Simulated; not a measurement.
**WN₂: a line through a two-coordinate scan**

Aim: follow the energy of WN₂ (P-6m2, No. 187; 3 atoms in the cell) along one coordinate, shift of N2 along [0 0 1], with the other held at c/a of the conventional cell at fixed volume = 1.308.

Computed with an electronic-structure code (DFT LDA, scalar-relativistic, plane waves, PAW, unless a step's input says otherwise).

16 further runs of the same task are left out: 16 set aside as unsound or not needed.

### 1 The system as given

The structure is hexagonal, space group P-6m2 (No. 187). Conventional cell: a = 2.878 Å, b = 2.878 Å, c = 3.867 Å, α = 90.00°, β = 90.00°, γ = 120.00°. W (site symmetry -6m2) has 6 N at 2.07 Å as nearest neighbours. N (site symmetry 3m) is surrounded by 1 N at 1.40 Å.

Coordinates:

```
CELL_PARAMETERS angstrom
2.87783 0.00000 0.00000
-1.43891 2.49227 0.00000
0.00000 0.00000 3.86735
ATOMIC_POSITIONS crystal
W 0.66667 0.33333 0.50000
N 0.00000 0.00000 0.81952
N 0.00000 0.00000 0.18048
```

It goes back to an entry of the Materials Project, which need not be the stable form.

This cell was relaxed beforehand with the same method: volume 9.25 Å³/atom, gap on the mesh 1.26 eV.

### 2 Plan of the line

Atoms count from 1 in the order of the input.

The energy is mapped over a free internal coordinate and the cell.

- shift of N2 along [0 0 1], its symmetry partners moved as symmetry demands (measured in the relaxed cell): 7 values from −0.168 to 0.168 Å
- c/a of the conventional cell at fixed volume: 7 values from 1.236 to 1.451

Nothing else is relaxed (all other coordinates fixed). Energies count from the relaxed crystal. Points are written as (first, second).

### 3 The run at (−0.168 Å, 1.308)

input.yaml

```yaml
crystal:
  lattice:
    - [2.9038781539, 0.0, 0.0]
    - [-1.4519390769, 2.5148322508, 0.0]
    - [0.0, 0.0, 3.7982726253]
  atoms:
    - { symbol: W, position: [0.6666666667, 0.3333333333, 0.5] }
    - { symbol: "N", position: [0.0, 0.0, 0.7760758132] }
    - { symbol: "N", position: [0.0, 0.0, 0.2239241868] }
basis:
  ecutwfc: 520.0
kpoints:
  mp_grid: { grid: [12, 12, 8] }
hamiltonian:
  xc: lda
  pseudopotentials: { kind: paw }
scf:
  occupations: { method: gaussian, width: 0.05 }
output:
  forces: true
  stress: true
  eigenvalues: true
```

Command:

```sh
$ dft run input.yaml --threads 1 --pin off --max-ram 2048MiB --backend cpu --events-out ev --progress --plain --runs-dir out
```

Output, shortened:

```text
Warning: RAYON_NUM_THREADS=1 ignored (pool sized by the plan → 1); use --threads N
[...]
Pseudopotentials: kind: paw
Pseudopotential: W, paw, valence charge 14, recommended cutoff 420 eV (normal), W.paw
Pseudopotential: N, paw, valence charge 5, recommended cutoff 420 eV (normal), N.paw
Functional definition: SPW92
[...]
Crystal: 3 atoms, lattice volume = 27.738 Å³
Basis set: ecut = 520 eV, 747 PW (Γ)
Bands: 16, of which v1, the nominal top of the filled ones, is band 12 counted from 1 (11 counted from 0)
Symmetry: 12 space group operations
Space group: P-6m2 (ITA 187), of the structure as read, at distance tolerance 3.0e-5 Å
k-points: 95 of 1152 (time reversal used)
[...]
SCF iter   1: F=—  HF=-10878.028905 eV  |F-HF|=—  |Δ(HF+E_count)|=         —  Δρ=1.65e-2  dr2=4.77e-2  ethr=1.77e-3  ⟨swp⟩=6.0  Hψ=8284  notcnv=0
[...]
SCF iter   6: F=-10878.016415 eV  HF=-10878.016415 eV  |F-HF|=3.09e-11  |Δ(HF+E_count)|=   1.59e-8  Δρ=4.99e-6  dr2=2.14e-9  ethr=4.17e-10  ⟨swp⟩=5.6  Hψ=6212  notcnv=0
[...]
SCF converged after 6 iterations
Free energy (F): -10878.016415 eV
[...]
E sigma→0 (E₀):  -10878.016358 eV
Entropy (-TS):   -0.000116 eV (-0.039 meV/atom)
Fermi energy:    18.128443 eV
[...]
--- Forces (eV/Å), atoms counted from 1 ---
  atom   1  W      0.00000000    -0.00000000     0.00000000
  atom   2  N      0.00000000    -0.00000000     5.94409485
  atom   3  N      0.00000000     0.00000000    -5.94409485
[...]
--- Stress (GPa, compression-positive) ---
       27.482367      -0.000000       0.000000
       -0.000000      27.482367       0.000000
        0.000000       0.000000      40.022048
  P = ⅓ Tr σ = 31.6623 GPa (316.623 kbar)
--- Band table (eV; the first three rows and the last of 95) ---
  k-point 0: bands = ["-56.6131", "-20.9313", "-20.7599", "-20.7599", "-1.6699", "6.0153", "6.9439", "11.0095", "11.0095", "14.5964", "14.5964", "18.7283", "21.2589", "21.6086", "21.6086", "22.3394"]
[...]
```

Run time: 8.1 s. Hardware: 1 thread of Arm Neoverse N1, shared host; peak memory 0.34 GiB.

On the map this point reads 398 meV/atom.

### 4 The run at (−0.112 Å, 1.308)

input.yaml, as its differences from that of step 3:

```diff
@@ -7,4 +7,4 @@
     - { symbol: W, position: [0.6666666667, 0.3333333333, 0.5] }
-    - { symbol: "N", position: [0.0, 0.0, 0.7760758132] }
-    - { symbol: "N", position: [0.0, 0.0, 0.2239241868] }
+    - { symbol: "N", position: [0.0, 0.0, 0.7905560314] }
+    - { symbol: "N", position: [0.0, 0.0, 0.2094439686] }
 basis:
```

Command:

```sh
$ dft run input.yaml --threads 1 --pin off --max-ram 2048MiB --backend cpu --events-out ev --progress --plain --runs-dir out
```

Output, shortened:

```text
Warning: RAYON_NUM_THREADS=1 ignored (pool sized by the plan → 1); use --threads N
[...]
[... 4 set-up lines as earlier in the session ...]
[...]
Crystal: 3 atoms, lattice volume = 27.738 Å³
Basis set: ecut = 520 eV, 747 PW (Γ)
Bands: 16, of which v1, the nominal top of the filled ones, is band 12 counted from 1 (11 counted from 0)
[... 2 set-up lines as earlier in the session ...]
k-points: 95 of 1152 (time reversal used)
[...]
SCF iter   1: F=—  HF=-10878.624768 eV  |F-HF|=—  |Δ(HF+E_count)|=         —  Δρ=1.68e-2  dr2=4.63e-2  ethr=1.77e-3  ⟨swp⟩=5.9  Hψ=8264  notcnv=0
[...]
SCF iter   6: F=-10878.614172 eV  HF=-10878.614172 eV  |F-HF|=6.62e-10  |Δ(HF+E_count)|=   1.74e-8  Δρ=5.51e-6  dr2=2.90e-9  ethr=4.17e-10  ⟨swp⟩=5.8  Hψ=6842  notcnv=0
[...]
SCF converged after 6 iterations
Free energy (F): -10878.614172 eV
[...]
E sigma→0 (E₀):  -10878.614172 eV
Entropy (-TS):   -0.000000 eV (-0.000 meV/atom)
Fermi energy:    18.245011 eV
[...]
--- Forces (eV/Å), atoms counted from 1 ---
  atom   1  W      0.00000000     0.00000000     0.00000000
  atom   2  N      0.00000000    -0.00000000     4.82892107
  atom   3  N      0.00000000    -0.00000000    -4.82892107
[...]
--- Stress (GPa, compression-positive) ---
       15.289564      -0.000000       0.000000
       -0.000000      15.289564       0.000000
        0.000000       0.000000      21.114364
  P = ⅓ Tr σ = 17.2312 GPa (172.312 kbar)
--- Band table (eV; the first three rows and the last of 95) ---
  k-point 0: bands = ["-56.5359", "-20.8247", "-20.6443", "-20.6443", "-1.8382", "6.1407", "6.7773", "11.3487", "11.3487", "15.0033", "15.0033", "18.1200", "20.8778", "20.8778", "21.3916", "22.3890"]
[...]
```

It took 8.6 s on 1 thread of Arm Neoverse N1, shared host; peak memory 0.33 GiB.

On the map this point reads 199 meV/atom.

### 5 Grid point (−0.056 Å, 1.308)

input.yaml, as its differences from that of step 4:

```diff
@@ -7,4 +7,4 @@
     - { symbol: W, position: [0.6666666667, 0.3333333333, 0.5] }
-    - { symbol: "N", position: [0.0, 0.0, 0.7905560314] }
-    - { symbol: "N", position: [0.0, 0.0, 0.2094439686] }
+    - { symbol: "N", position: [0.0, 0.0, 0.8050362496] }
+    - { symbol: "N", position: [0.0, 0.0, 0.1949637504] }
 basis:
```

Command:

```sh
$ dft run input.yaml --threads 1 --pin off --max-ram 2048MiB --backend cpu --events-out ev --progress --plain --runs-dir out
```

Output, shortened:

```text
[...]
SCF converged after 6 iterations
Free energy (F): -10879.039526 eV
[...]
E sigma→0 (E₀):  -10879.039526 eV
Fermi energy:    18.419046 eV
[...]
--- Forces (eV/Å), atoms counted from 1 ---
  atom   1  W      0.00000000     0.00000000     0.00000000
  atom   2  N      0.00000000    -0.00000000     2.76343868
  atom   3  N      0.00000000     0.00000000    -2.76343868
[...]
--- Stress (GPa, compression-positive) ---
        4.467213      -0.000000       0.000000
       -0.000000       4.467213       0.000000
        0.000000       0.000000      12.266064
  P = ⅓ Tr σ = 7.0668 GPa (70.668 kbar)
--- Band table (eV; the first three rows and the last of 95) ---
  k-point 0: bands = ["-56.4927", "-20.7625", "-20.5596", "-20.5596", "-2.2775", "6.3562", "6.6365", "11.5740", "11.5740", "15.4730", "15.4730", "17.4831", "20.1711", "20.1711", "21.5187", "22.4685"]
[...]
```

Run time: 8.4 s. Hardware: 1 thread of Arm Neoverse N1, shared host; peak memory 0.33 GiB.

That is 57 meV/atom from the zero.

### 6 The run at (0.000 Å, 1.308)

input.yaml, as its differences from that of step 5:

```diff
@@ -7,4 +7,4 @@
     - { symbol: W, position: [0.6666666667, 0.3333333333, 0.5] }
-    - { symbol: "N", position: [0.0, 0.0, 0.8050362496] }
-    - { symbol: "N", position: [0.0, 0.0, 0.1949637504] }
+    - { symbol: "N", position: [0.0, 0.0, 0.8195164678] }
+    - { symbol: "N", position: [0.0, 0.0, 0.1804835322] }
 basis:
@@ -22 +22,5 @@
   eigenvalues: true
+  write_density: true
+  write_potential: true
+  elf: true
+  volumetric_format: npy
```

Command:

```sh
$ dft run input.yaml --threads 1 --pin off --max-ram 2048MiB --backend cpu --events-out ev --progress --plain --runs-dir out
```

Output:

```text
Warning: RAYON_NUM_THREADS=1 ignored (pool sized by the plan → 1); use --threads N
Engine: dft, aarch64-unknown-linux-gnu
[... 4 set-up lines as earlier in the session ...]
  exchange = slater_x
  correlation = pw_c
Crystal: 3 atoms, lattice volume = 27.738 Å³
Basis set: ecut = 520 eV, 747 PW (Γ)
Bands: 16, of which v1, the nominal top of the filled ones, is band 12 counted from 1 (11 counted from 0)
[... 2 set-up lines as earlier in the session ...]
k-points: 95 of 1152 (time reversal used)
Non-local potential: W, projectors of the file, l = 0: 3, l = 1: 2, l = 2: 2, l = 3: 1
Non-local potential: N, projectors of the file, l = 0: 2, l = 1: 2, l = 2: 1
PAW form: soft (Blöchl's): semilocal exchange-correlation on the pseudo side does not see the compensation charge
PAW frozen core: W, regenerated for the run's functional, and the local potential with it (the file was generated under x = pbe(κ = 0.804, μ = 0.2195149727645171), c = pbe(β = 0.06672455060314922))
PAW frozen core: N, regenerated for the run's functional, and the local potential with it (the file was generated under x = pbe(κ = 0.804, μ = 0.2195149727645171), c = pbe(β = 0.06672455060314922))
PAW one-centre angular grid: W, 590 points (default); XC on 64 Gauss nodes
PAW one-centre angular grid: N, 110 points (default); XC on 64 Gauss nodes
Initial density: superposition of atomic densities (neutral atoms: chi_scale 0, normalization atom), corrected by the library's trained network
Initial wavefunctions: pseudopotential atomic-orbital guess
Functional: x = slater, c = lda
SCF iter   1: F=—  HF=-10879.195568 eV  |F-HF|=—  |Δ(HF+E_count)|=         —  Δρ=1.91e-2  dr2=8.72e-2  ethr=1.77e-3  ⟨swp⟩=6.0  Hψ=8161  notcnv=0
preconditioner: auto → none  [insulator: Δε(μ)=0.966 eV  Ē_g=12.151 eV  σ=0.050 eV  W_gap=1.00  n_scr=8 (ndim 8)  ℏωp=28.2 eV  f_vac=0.001  D(μ)=0.00/eV (n_scr^D=0)  ε∞_Penn≈6.4]
SCF iter   2: F=—  HF=-10879.180121 eV  |F-HF|=—  |Δ(HF+E_count)|=   1.54e-2  Δρ=7.70e-3  dr2=1.37e-2  ethr=3.63e-4  ⟨swp⟩=2.0  Hψ=2501  notcnv=0
SCF iter   3: F=—  HF=-10879.177353 eV  |F-HF|=—  |Δ(HF+E_count)|=   2.77e-3  Δρ=8.11e-4  dr2=1.04e-4  ethr=5.69e-5  ⟨swp⟩=2.1  Hψ=1806  notcnv=0
SCF iter   4: F=—  HF=-10879.177319 eV  |F-HF|=—  |Δ(HF+E_count)|=   3.40e-5  Δρ=1.82e-4  dr2=1.21e-5  ethr=4.33e-7  ⟨swp⟩=2.1  Hψ=2286  notcnv=0
SCF iter   5: F=—  HF=-10879.177317 eV  |F-HF|=—  |Δ(HF+E_count)|=   2.39e-6  Δρ=6.09e-5  dr2=3.52e-7  ethr=5.06e-8  ⟨swp⟩=2.0  Hψ=2185  notcnv=0
SCF iter   6: F=-10879.177317 eV  HF=-10879.177317 eV  |F-HF|=1.30e-8  |Δ(HF+E_count)|=   4.16e-8  Δρ=6.79e-6  dr2=1.54e-8  ethr=4.17e-10  ⟨swp⟩=11.0  Hψ=11741  notcnv=0
SCF 1 converged in 6 iterations: F = -10879.177317 eV  dr2 = 1.54e-8
SCF converged after 6 iterations
Free energy (F): -10879.177317 eV
Harris-Foulkes:  -10879.177317 eV  (|F-HF|=1.30e-8)
Internal energy: -10879.177317 eV  (E = F + TS)
E sigma→0 (E₀):  -10879.177317 eV
Fermi energy:    18.740741 eV
--- Per-component energies (eV) ---
  E_band       = -78.133930
  E_kinetic    = 719.142936
  E_local      = -1038.843218  (includes V_loc(G=0)·N_el)
  E_nonlocal   = 99.393535
  E_hartree    = 352.724154
  E_xc         = -385.134585
  E_vxc        = -392.363407  (∫ρ·V_xc dr)
  E_paw        = -8546.277772  (= ΣΔE_a)
  E_vpaw       = -170.914984  (= ΣTr[D̂ρ^β])
  E_aug_tail   = -0.000016  (compensation charges beyond the density's cutoff)
  E_ewald      = -2080.625593
  E_core_change = 0.443241  (= ΣΔE_core)
  E_smearing   = -0.000000  (= −TS)
  E_closure    = -0.000000  (closes the sum)
  Σ components = -10879.177317   (vs F -10879.177317, Δ=0.00e0)
--- Forces (eV/Å), atoms counted from 1 ---
  atom   1  W      0.00000000    -0.00000000     0.00000000
  atom   2  N      0.00000000    -0.00000000    -0.53406507
  atom   3  N      0.00000000    -0.00000000     0.53406507
  max |Σ_I F_I| component: 7.40e-16 eV/Å
--- Stress (GPa, compression-positive) ---
       -4.374038      -0.000000       0.000000
       -0.000000      -4.374038       0.000000
        0.000000       0.000000      16.563824
  P = ⅓ Tr σ = 2.6052 GPa (26.052 kbar)
--- Band table (eV; the first three rows and the last of 95) ---
  k-point 0: bands = ["-56.4540", "-20.7068", "-20.4856", "-20.4856", "-3.0284", "6.5110", "6.6281", "11.6375", "11.6375", "16.0000", "16.0000", "16.8589", "19.4928", "19.4928", "21.6333", "22.6011"]
  k-point 1: bands = ["-56.4539", "-20.7149", "-20.4852", "-20.4852", "-2.9065", "5.0149", "8.2327", "11.7275", "11.7275", "15.6178", "15.6178", "16.7902", "19.8380", "19.8380", "21.6862", "22.5591"]
  k-point 2: bands = ["-56.4537", "-20.7343", "-20.4844", "-20.4844", "-2.5779", "3.6544", "9.9242", "11.9900", "11.9900", "14.8318", "14.8318", "16.4618", "20.3727", "20.3727", "21.9371", "22.6155"]
  k-point 94: bands = ["-56.3818", "-21.1686", "-21.0456", "-20.5426", "-1.6159", "4.7133", "8.8551", "10.5413", "11.6487", "14.4397", "14.5160", "18.2091", "19.9929", "20.3414", "22.6911", "23.9343"]
```

It took 13 s on 1 thread of Arm Neoverse N1, shared host; peak memory 0.34 GiB.

Density in a lattice plane of the grid's cell (edges 2.90 and 3.80 Å, at 0.000 of the third edge), which holds N.

Ten even steps from '0' (0.08 e/Å³) to '9' (3.73 e/Å³):
```
764310000000001346
876421000000012467
998531000000013589
998631100000113689
887531100000113578
665321100000112356
332211111111111223
111111112221111111
000011122322111000
000001123332110000
000011122322111000
111111112221111111
332211111111111223
665321100000112356
887531100000113578
998631100000113689
998531000000013589
876421000000012467
764310000000001346
654210000000001245
```
Columns run along the first of these edges and rows up along the second, over one cell in 18 and 20 even steps from the bottom left corner. Atoms in the plane (fractional): N at (1.00, 0.82), N at (1.00, 0.18).

ELF in the same plane.

Ten even steps from '0' (0.03) to '9' (0.87):
```
888753200000235788
346776420002467764
015788631113688751
026898631113689862
357998521112589975
678986311011368987
777753211111235777
554432222322223445
222211234443211222
111111245554211111
222211234443211222
554432222322223445
777753211111235777
678986311011368987
357998521112589975
026898631113689862
015788631113688751
346776420002467764
888753200000235788
998642100000124689
```
Columns run along the first of these edges and rows up along the second, over one cell in 18 and 20 even steps from the bottom left corner. Atoms in the plane (fractional): N at (1.00, 0.82), N at (1.00, 0.18).

Both are smooth fields of the valence electrons: close to the nuclei they are not physical.

Outside the cores ELF peaks at 0.87 on the N–N line, 0.7 Å from N; 0.87 on the N–W line, 0.7 Å from N; 0.60 between the atoms, 1.7 Å from W.

Energy on the map's scale: 11 meV/atom.

### 7 The run at (0.056 Å, 1.308)

input.yaml

```yaml
crystal:
  lattice:
    - [2.9038781539, 0.0, 0.0]
    - [-1.4519390769, 2.5148322508, 0.0]
    - [0.0, 0.0, 3.7982726253]
  atoms:
    - { symbol: W, position: [0.6666666667, 0.3333333333, 0.5] }
    - { symbol: "N", position: [0.0, 0.0, 0.833996686] }
    - { symbol: "N", position: [0.0, 0.0, 0.166003314] }
basis:
  ecutwfc: 520.0
kpoints:
  mp_grid: { grid: [12, 12, 8] }
hamiltonian:
  xc: lda
  pseudopotentials: { kind: paw }
scf:
  occupations: { method: gaussian, width: 0.05 }
output:
  forces: true
  stress: true
  eigenvalues: true
```

Command:

```sh
$ dft run input.yaml --threads 1 --pin off --max-ram 2048MiB --backend cpu --events-out ev --progress --plain --runs-dir out
```

Output, shortened:

```text
[...]
SCF converged after 6 iterations
Free energy (F): -10878.840371 eV
[...]
E sigma→0 (E₀):  -10878.840370 eV
Entropy (-TS):   -0.000002 eV (-0.001 meV/atom)
Fermi energy:    18.772794 eV
[...]
--- Forces (eV/Å), atoms counted from 1 ---
  atom   1  W      0.00000000     0.00000000     0.00000000
  atom   2  N      0.00000000     0.00000000    -6.08070481
  atom   3  N      0.00000000     0.00000000     6.08070481
[...]
--- Stress (GPa, compression-positive) ---
      -10.911846      -0.000000       0.000000
       -0.000000     -10.911846       0.000000
        0.000000       0.000000      40.945425
  P = ⅓ Tr σ = 6.3739 GPa (63.739 kbar)
--- Band table (eV; the first three rows and the last of 95) ---
  k-point 0: bands = ["-56.3840", "-20.6280", "-20.3891", "-20.3891", "-4.1158", "6.3880", "6.9266", "11.4744", "11.4744", "16.2758", "16.5802", "16.5802", "18.8737", "18.8737", "21.7349", "22.8208"]
[...]
```

Wall time 8.4 s (1 thread of Arm Neoverse N1, shared host); peak memory 0.34 GiB.

Energy on the map's scale: 123 meV/atom.

### 8 Changed: mp_grid.shift [0.5, 0.5, 0.5], ecutwfc left out

input.yaml, as its differences from that of step 7:

```diff
@@ -9,6 +9,4 @@
     - { symbol: "N", position: [0.0, 0.0, 0.166003314] }
-basis:
-  ecutwfc: 520.0
 kpoints:
-  mp_grid: { grid: [12, 12, 8] }
+  mp_grid: { grid: [12, 12, 8], shift: [0.5, 0.5, 0.5] }
 hamiltonian:
@@ -20,3 +18,3 @@
   forces: true
+  eigenvalues: true
   stress: true
-  eigenvalues: true
```

Command:

```sh
$ dft run input.yaml --threads 1 --pin off --max-ram 2048MiB --backend cpu --events-out ev --progress --plain --runs-dir out
```

Output, shortened:

```text
Warning: crystal.symmetry: narrowed to the stabiliser of the k-point mesh — unitary ops 12 → 4; excluded 8 operations that carry a point of the 12×12×8 mesh (shift [0.5, 0.5, 0.5]) off the mesh (the run samples exactly the mesh kpoints.mp_grid names, as under crystal.symmetry.detect: [...]
Warning: RAYON_NUM_THREADS=1 ignored (pool sized by the plan → 1); use --threads N
[...]
[... 4 set-up lines as earlier in the session ...]
[...]
Crystal: 3 atoms, lattice volume = 27.738 Å³
Basis set: ecut = 420 eV, 529 PW (Γ)
Bands: 16, of which v1, the nominal top of the filled ones, is band 12 counted from 1 (11 counted from 0)
Symmetry: 4 space group operations
k-points: 168 of 1152 (time reversal used)
[...]
SCF iter   1: F=—  HF=-10878.859368 eV  |F-HF|=—  |Δ(HF+E_count)|=         —  Δρ=2.31e-2  dr2=1.60e-1  ethr=1.77e-3  ⟨swp⟩=6.0  Hψ=14364  notcnv=0
[...]
SCF iter   6: F=-10878.825726 eV  HF=-10878.825726 eV  |F-HF|=4.25e-9  |Δ(HF+E_count)|=  1.31e-10  Δρ=5.95e-6  dr2=6.41e-9  ethr=4.17e-10  ⟨swp⟩=6.5  Hψ=13060  notcnv=0
[...]
SCF converged after 6 iterations
Free energy (F): -10878.825726 eV
[...]
E sigma→0 (E₀):  -10878.825726 eV
Fermi energy:    18.713572 eV
[...]
--- Forces (eV/Å), atoms counted from 1 ---
  atom   1  W     -0.00003918     0.00002262     0.00000000
  atom   2  N      0.00001929    -0.00001114    -6.08315171
  atom   3  N      0.00001929    -0.00001114     6.08315171
[...]
--- Stress (GPa, compression-positive) ---
      -10.917726      -0.000095       0.000000
       -0.000095     -10.917836       0.000000
        0.000000       0.000000      40.969119
  P = ⅓ Tr σ = 6.3779 GPa (63.779 kbar)
--- Band table (eV; the first three rows and the last of 168) ---
  k-point 0: bands = ["-56.3799", "-20.6216", "-20.4356", "-20.3993", "-4.0388", "5.9345", "7.4442", "11.2607", "11.5378", "16.1535", "16.3158", "16.4677", "19.0255", "19.0717", "22.1997", "22.7602"]
[...]
```

Run time: 13 s. Hardware: 1 thread of Arm Neoverse N1, shared host; peak memory 0.35 GiB.

| run | ending | energy change | pressure (GPa) | gap (eV) | force (eV/Å) | cycles | time |
| --- | --- | --- | --- | --- | --- | --- | --- |
| step 7 | converged | 0 | 6.4 | 0.20 | 6.08 | 6 | 8.4 s |
| variant | converged | +4.9 meV/atom | 6.4 | 0.61 | 6.08 | 6 | 13 s |

Changing the k-point mesh and cutoff moves the energy by +4.9 meV/atom, and the gap on the mesh goes from 0.20 to 0.61 eV. More than one kind of setting changed, and this run alone doesn't tell their shares apart. A gap read on a mesh depends on which points the mesh holds, and a coarse mesh shifts the density too. Cost: 13 s against 8.4 s.

### 9 Grid point (0.112 Å, 1.308)

input.yaml, as its differences from that of step 7:

```diff
@@ -7,4 +7,4 @@
     - { symbol: W, position: [0.6666666667, 0.3333333333, 0.5] }
-    - { symbol: "N", position: [0.0, 0.0, 0.833996686] }
-    - { symbol: "N", position: [0.0, 0.0, 0.166003314] }
+    - { symbol: "N", position: [0.0, 0.0, 0.8484769042] }
+    - { symbol: "N", position: [0.0, 0.0, 0.1515230958] }
 basis:
```

Command:

```sh
$ dft run input.yaml --threads 1 --pin off --max-ram 2048MiB --backend cpu --events-out ev --progress --plain --runs-dir out
```

Output, shortened:

```text
[...]
SCF converged after 6 iterations
Free energy (F): -10877.714950 eV
[...]
E sigma→0 (E₀):  -10877.714759 eV
Entropy (-TS):   -0.000382 eV (-0.127 meV/atom)
Fermi energy:    18.613153 eV
[...]
--- Forces (eV/Å), atoms counted from 1 ---
  atom   1  W      0.00000000    -0.00000000     0.00000000
  atom   2  N      0.00000000    -0.00000000   -15.09462347
  atom   3  N      0.00000000    -0.00000000    15.09462347
[...]
--- Stress (GPa, compression-positive) ---
      -14.664238      -0.000000       0.000000
       -0.000000     -14.664238       0.000000
        0.000000       0.000000      94.263621
  P = ⅓ Tr σ = 21.6450 GPa (216.450 kbar)
--- Band table (eV; the first three rows and the last of 95) ---
  k-point 0: bands = ["-56.2145", "-20.4764", "-20.2009", "-20.2009", "-5.5569", "6.2440", "7.2036", "10.9735", "10.9735", "15.7658", "17.2027", "17.2027", "18.3871", "18.3871", "21.8141", "23.1655"]
[...]
```

Wall time 8.5 s (1 thread of Arm Neoverse N1, shared host); peak memory 0.33 GiB.

Energy on the map's scale: 498 meV/atom.

[end of part 1 of 2]
